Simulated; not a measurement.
CaHI:

```
I Ca H
1.0
     4.07100    0.00000    0.00000
     0.00000    4.07100    0.00000
     0.00000    0.00000    8.94100
I Ca H
2 2 2
Cartesian
  2.0355 0.0000 2.9058
  0.0000 2.0355 6.0352
  2.0355 0.0000 7.5104
  0.0000 2.0355 1.4306
  2.0355 2.0355 0.0000
  0.0000 0.0000 0.0000
```

```yaml
Program: an electronic-structure code
Task: single point
Functional: PBE
Potentials_or_basis: built-in PAW
Cutoff: "420 eV (not typed: the program's choice for these potentials)"
k_mesh: 7 × 7 × 3
Occupations: fermi-dirac, width 0.05 eV
Spin: no spin polarisation
```

On this cell: pressure -1.1 GPa; largest force 0.916 eV/Å; band gap on the k mesh 3.36 eV, indirect (least direct gap 3.39 eV).

The same run follows on a disturbed copy (atoms moved at random, drawn with an rms of 0.05 Å):

```xyz
6
Lattice="4.0710 0.0000 0.0000 0.0000 4.0710 0.0000 0.0000 0.0000 8.9410" Properties=species:S:1:pos:R:3 pbc="T T T"
I     2.0323   -0.0416    2.9599
I     0.0075    2.0647    6.0414
Ca    2.0711   -0.0204    7.5087
Ca   -0.0216    2.0582    1.4517
H     2.0200    2.0551   -0.0232
H     0.0202   -0.0519    0.0002
```

What does the disturbed cell give?

The energy moves by +5.9 meV/atom; pressure -1.2 GPa; largest force 0.940 eV/Å; band gap on the k mesh 3.32 eV, indirect (least direct gap 3.35 eV).

Forces on the atoms (eV/Å):
```
I   -0.019  0.110 -0.071
I    0.036 -0.105 -0.041
Ca  -0.086  0.077  0.915
Ca   0.060 -0.115 -0.931
H    0.053 -0.062  0.085
H   -0.044  0.095  0.043
```

Stress tensor (GPa, compression positive):
```
-0.95 -0.03  0.04
-0.03 -0.99  0.23
 0.04  0.23 -1.54
```

Caveats: odd divisions of the mesh miss points on the zone boundary, where band edges often lie, so the gap on the mesh can be too wide; spin-orbit coupling is left out, which moves the levels of the heavy elements.

A k mesh can miss the band edges.

Time and hardware: of two timed runs behind this (PBE single point; inputs of 6 atoms), the shorter took 2 s of wall time and the longer 9 s, on 2 threads of Intel Xeon 6975P-C (Granite Rapids). Launch command: `dft run input.yaml --threads 2 --pin off --max-ram 5120MiB --backend cpu --events-out ev --progress --plain --runs-dir out`. The hosts were shared, so the times are rough. The program was a development build.
